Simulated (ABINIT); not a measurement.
A calculation with ABINIT 10.8.3 (patched build) of Ti3AlN (native input, structure typed inline):

File run.abi:

```
# Pseudopotentials
pp_dirpath "./"
pseudos "Ti.GGA_PBE-JTH.xml, Al.GGA_PBE-JTH.xml, N.GGA_PBE-JTH.xml"

# Structure
acell 3*1.0 Angstrom
rprim
     4.1170085867     0.0000000000     0.0000000000
     0.0000000000     4.1170085867     0.0000000000
     0.0000000000     0.0000000000     4.1170085867
ntypat 3
znucl 22 13 7
natom 5
typat 1 1 1 2 3
xred
     0.0000000000     0.5000000000     0.5000000000
     0.5000000000     0.5000000000     0.0000000000
     0.5000000000     0.0000000000     0.5000000000
     0.0000000000     0.0000000000     0.0000000000
     0.5000000000     0.5000000000     0.5000000000

# Plane-wave basis
ecut 26.0
pawecutdg 48.0

# k points
kptopt 1
ngkpt 7 7 7
nshiftk 1
shiftk 0.0 0.0 0.0

# Exchange and correlation
ixc 11

# Bands and occupations
nband 27
occopt 3
tsmear 0.05 eV

# SCF cycle
nstep 100
tolvrs 1.0e-9

# Output
iomode 3
prtwf 0
prteig 0
prtebands 0
enunit 2
prtden 1
prtvha 1
prtvclmb 1
prtpot 1
```

Potentials or basis: JTH PAW PBE v2.0.

The run is started by

```console
$ abinit run.abi > log 2>&1
```

The cell comes from a database or a generator and needn't be the stable form of this composition.

Task: Write the same calculation in another form: ASE script, structure typed inline.

Result: As run:

File run.py:

```python
import json, os
import numpy as np
from ase.units import GPa
from ase.calculators.abinit import Abinit, AbinitProfile
from ase import Atoms

atoms = Atoms(['Ti', 'Ti', 'Ti', 'Al', 'N'],
              cell=[[4.1170085867, 0.0, 0.0], [0.0, 4.1170085867, 0.0], [0.0, 0.0, 4.1170085867]],
              scaled_positions=[[0.0, 0.5, 0.5], [0.5, 0.5, 0.0], [0.5, 0.0, 0.5], [0.0, 0.0, 0.0], [0.5, 0.5, 0.5]],
              pbc=True)

profile = AbinitProfile(command='abinit', pp_paths=[os.path.abspath('pseudos')])
params = dict(
    pps='pawxml', xc='PBE',
    ecut=707.496,
    pawecutdg=1306.1465,
    kptopt=1,
    ngkpt=[7, 7, 7],
    nshiftk=1,
    shiftk=[0.0, 0.0, 0.0],
    ixc=11,
    nband=27,
    occopt=3,
    tsmear=0.05,
    nstep=100,
    tolvrs=1e-09,
    prtwf=0,
    prtden=0,
)

atoms.calc = Abinit(profile=profile, directory='run', **params)
energy = atoms.get_potential_energy()
forces = atoms.get_forces()
stress = atoms.get_stress()
print(f'energy {energy:.6f} eV')
print('forces (eV/A)')
print(np.round(forces, 5))
print('stress (GPa, Voigt, tension positive)', np.round(stress / GPa, 4))
json.dump(dict(energy=energy, forces=forces.tolist(), stress=stress.tolist(), cell=atoms.cell.tolist(), frac=atoms.get_scaled_positions(wrap=False).tolist()), open('results.json', 'w'))
```

Potentials or basis: JTH PAW PBE v2.0.

Command:

```bash
$ python run.py
```

Both were run:

|  | native input, structure typed inline | ASE script, structure typed inline |
| --- | --- | --- |
| Pressure | 1.5 GPa | 1.5 GPa |
| Band gap on the k mesh | none (metal or under the smearing width) | none (metal or under the smearing width) |
| Valence electrons inside the program's atomic spheres | Ti 10.28; Al 0.77; N 2.58 | Ti 10.28; Al 0.77; N 2.58 |

Keys that steer only the numerical path or the files written may differ.

Of two timed runs behind this (PBE single point; inputs of 5 atoms), the shorter took 83 s of wall time and the longer 86 s, on one thread of Arm Neoverse V2. The hosts were shared with other jobs.
